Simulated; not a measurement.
Bi-209 nuclear quadrupole resonance in KBiF₆

Cell: a Materials Project structure (computed, not necessarily an observed phase), atoms as given.

```cif
data_structure
_symmetry_space_group_name_H-M 'P 1'
_symmetry_Int_Tables_number 1
_cell_length_a 5.3850
_cell_length_b 5.3850
_cell_length_c 9.6137
_cell_angle_alpha 90.000
_cell_angle_beta 90.000
_cell_angle_gamma 90.000
_cell_volume 278.78
loop_
_atom_site_label
_atom_site_type_symbol
_atom_site_fract_x
_atom_site_fract_y
_atom_site_fract_z
_atom_site_occupancy
K1 K 0.50000 0.50000 0.50000 1
K2 K 0.50000 0.50000 0.00000 1
Bi3 Bi 0.00000 0.00000 0.25000 1
Bi4 Bi 0.00000 0.00000 0.75000 1
F5 F 0.73333 0.26667 0.25000 1
F6 F 0.26667 0.73333 0.25000 1
F7 F 0.73333 0.73333 0.75000 1
F8 F 0.26667 0.26667 0.75000 1
F9 F 0.19129 0.18888 0.39604 1
F10 F 0.80871 0.81112 0.39604 1
F11 F 0.19129 0.81112 0.89604 1
F12 F 0.80871 0.18888 0.89604 1
F13 F 0.18888 0.80871 0.60396 1
F14 F 0.81112 0.19129 0.60396 1
F15 F 0.81112 0.80871 0.10396 1
F16 F 0.18888 0.19129 0.10396 1
```

Sites (sets of like atoms) are named by element and the number of their first atom in this list.

Computed with an electronic-structure code: DFT, PBE, plane waves and PAW, scalar-relativistic, 420 eV cutoff, Γ-centred 4×4×2 k-points, Fermi–Dirac smearing 0.02 eV.

Bi-209: I = 9/2, Q = -516.0 mb (year-2017 value). Static lattice, zero field.

**Question.** Predict the zero-field Bi-209 lines of each site.

**Answer.** For I = 9/2 and η = 0 the lines are |C_Q|/24 times 1, 2, 3 and 4; η shifts the lowest up most.

```tsv
site	atoms	V_zz (10²¹ V/m²)	C_Q (MHz)	η	line frequencies (MHz)
Bi	3, 4	-3.94	49.1	0.15	2.40, 4.00, 6.12, 8.18
```

Spin–orbit coupling is left out, which by the program's warning shifts gradients at and beside heavy atoms such as Bi by some per cent, and by up to a factor of two. Newer work puts Q(²⁰⁹Bi) near −420 mb, which would lower these couplings by about a fifth.

Hardware: 1 thread of Arm Neoverse V1 (aarch64; 8 cores open to the job, memory cap 2.5 GiB, no GPU), a shared host with a load of 0.3 a core. Wall time 31 s, CPU time 30 s, peak memory 0.55 GiB.
